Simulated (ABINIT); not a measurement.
Runs of ABINIT 10.8.3 (patched build) on BaF2 (Frankdicksonite). It takes space group Fm-3m (No. 225, cubic). The conventional cell has a = 6.200 Å, b = 6.200 Å, c = 6.200 Å, α = 90.00°, β = 90.00°, γ = 90.00°. Ba (site symmetry m-3m) has 8 F at 2.68 Å as nearest neighbours. Around F (site symmetry -43m) lie 4 Ba at 2.68 Å. 

| task | level | potentials or basis | k mesh | cutoff (eV) | fine-grid cutoff | gap on the mesh (eV) | pressure (GPa) |
| --- | --- | --- | --- | --- | --- | --- | --- |
| band structure | AM05 | JTH PAW PBE v2.0 | 8 × 8 × 8 | 626 | 1224.51 eV | (a) | 0.3 |
| band structure | PBEsol | PseudoDojo NC SR PBEsol v0.4.1 standard | 8 × 8 × 8 | 1143 | - | 6.68 | -1.3 |
| band structure | rPW86PBE | JTH PAW PBE v2.0 | 8 × 8 × 8 | 626 | 1224.51 eV | 6.64 | 3.2 |
| single point | PBEsol | JTH PAW PBE v2.0 | 10 × 10 × 10 | 626 | 1224.51 eV | 6.64 | -0.9 |
| band structure | BP86 | JTH PAW PBE v2.0 | 8 × 8 × 8 | 626 | 1224.51 eV | 6.78 | (c) |
| single point | LDA | JTH PAW LDA v2.0 | 6 × 6 × 6 | 626 | 1224.51 eV | 6.41 | (b) |
| band structure | revPBE | JTH PAW PBE v2.0 | 8 × 8 × 8 | 626 | 1224.51 eV | 7.06 | 4.2 |

Alike in all rows: no spin polarisation; cell as given; smearing fermi-dirac 0.05 eV.

**Question.** Fill in the values left out.

**Answer.** (a) 6.86; (b) -3.7; (c) 1.7.

Caveats: spin-orbit coupling is left out, which moves the levels of the heavy elements; this set's barium file shifts pressures by 1.5 GPa and gaps by 0.1 eV against other sets (some runs); the PAW data sets were made with another functional, which shifts forces and pressure a little (some runs); this release of the barium file is off (some runs).

A k mesh can miss the band edges, and the runs leave out spin-orbit coupling on Ba.

Wall-clock times with 3 atoms in the input: LDA single point, 14 s; PBEsol single point, 54 s; rPW86PBE band structure, 81 s; AM05 band structure, 90 s; revPBE band structure, 1.8 min; BP86 band structure, 2 min; PBEsol band structure, 3.9 min. They ran on one thread of Arm Neoverse V2. Launch command: `abinit run.abi > log 2>&1`. The times give a sense of scale, and aren't a controlled comparison. The hosts were shared with other jobs, which can slow a run.
